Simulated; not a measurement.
Computed with DFT PBE, scalar-relativistic, plane waves, PAW. Settings: cutoff 420 eV, Γ-centred meshes spaced at most about 0.3 Å⁻¹, and about 0.25 Å⁻¹ or finer for metals (2π included), Gaussian smearing. Spin is collinear in cells that carry moments; the others ran without spin or lost their moments.

Each guess is relaxed in cell and atoms at zero pressure, on a coarse mesh first where it starts far from rest and then on a converged one. The steps can't lower the symmetry of the start, but it can rise. Energies are static (0 K, no zero-point motion).

Two unrelaxed guesses for TiSiIr:

A.

```cif
data_structure
_symmetry_space_group_name_H-M 'P4/mmm'
_symmetry_Int_Tables_number 123
_cell_length_a 3.3452
_cell_length_b 3.3452
_cell_length_c 4.3679
_cell_angle_alpha 90.000
_cell_angle_beta 90.000
_cell_angle_gamma 90.000
_cell_volume 48.88
loop_
_atom_site_label
_atom_site_type_symbol
_atom_site_symmetry_multiplicity
_atom_site_Wyckoff_symbol
_atom_site_fract_x
_atom_site_fract_y
_atom_site_fract_z
_atom_site_occupancy
Ti1 Ti 1 c 0.50000 0.50000 0.00000 1
Si1 Si 1 b 0.00000 0.00000 0.50000 1
Ir1 Ir 1 a 0.00000 0.00000 0.00000 1
```

B.

```cif
data_structure
_symmetry_space_group_name_H-M 'P6/mmm'
_symmetry_Int_Tables_number 191
_cell_length_a 3.9458
_cell_length_b 3.9458
_cell_length_c 7.3189
_cell_angle_alpha 90.000
_cell_angle_beta 90.000
_cell_angle_gamma 120.000
_cell_volume 98.69
loop_
_atom_site_label
_atom_site_type_symbol
_atom_site_symmetry_multiplicity
_atom_site_Wyckoff_symbol
_atom_site_fract_x
_atom_site_fract_y
_atom_site_fract_z
_atom_site_occupancy
Ti1 Ti 2 d 0.33333 0.66667 0.50000 1
Si1 Si 1 b 0.00000 0.00000 0.50000 1
Si2 Si 1 a 0.00000 0.00000 0.00000 1
Ir1 Ir 2 e 0.00000 0.00000 0.76304 1
```

Task: Do they relax into the same structure? If not, which is lower?

Result: No. A ends lower, by 0.99 eV/atom. A: P4/mmm at 16.3 Å³/atom → P4/mmm at 19.8 Å³/atom; B: P6/mmm at 16.4 Å³/atom → P6/mmm at 24.7 Å³/atom. Counting Si atoms around Ir and Ti (those within 1.25 times the shortest such distance or 1.15 times the sum of covalent radii, 1.27 where that leaves under three; the shortest distance is added where it exceeds 1.18 times the sum of covalent radii), the end of A has Ti 8 from 3.4 Å, Ir 2 and the end of B has Ti 3, Ir 2. End of A. Conventional cell: a = 3.603 Å, c = 4.578 Å. Around Ti lie 4 Ir at 2.55 Å; around Si lie 2 Ir at 2.29 Å; around Ir lie 2 Si at 2.29 Å and 4 Ti at 2.55 Å. End of B. Conventional cell: a = 4.385 Å, c = 8.886 Å. Ti has 3 Si at 2.53 Å and 3 Ti at 2.53 Å; around Si on its first site lie 2 Ir at 2.20 Å and 6 Ti at 2.53 Å; around Ir lie 2 Si at 2.20–2.24 Å and 6 Ti at 3.35 Å; 1 more site not described.

Ends held by symmetry can be saddle points. Neither end is the lowest form computed: that has space group Pnma (No. 62), is reached from a Materials Project cell and lies 1.00 eV/atom below the better end. Spin–orbit coupling, which can matter for Ir, is left out. The magnetic state reached may not be the lowest. Some types were kept out of the candidates beforehand, so the set may lack a known form.
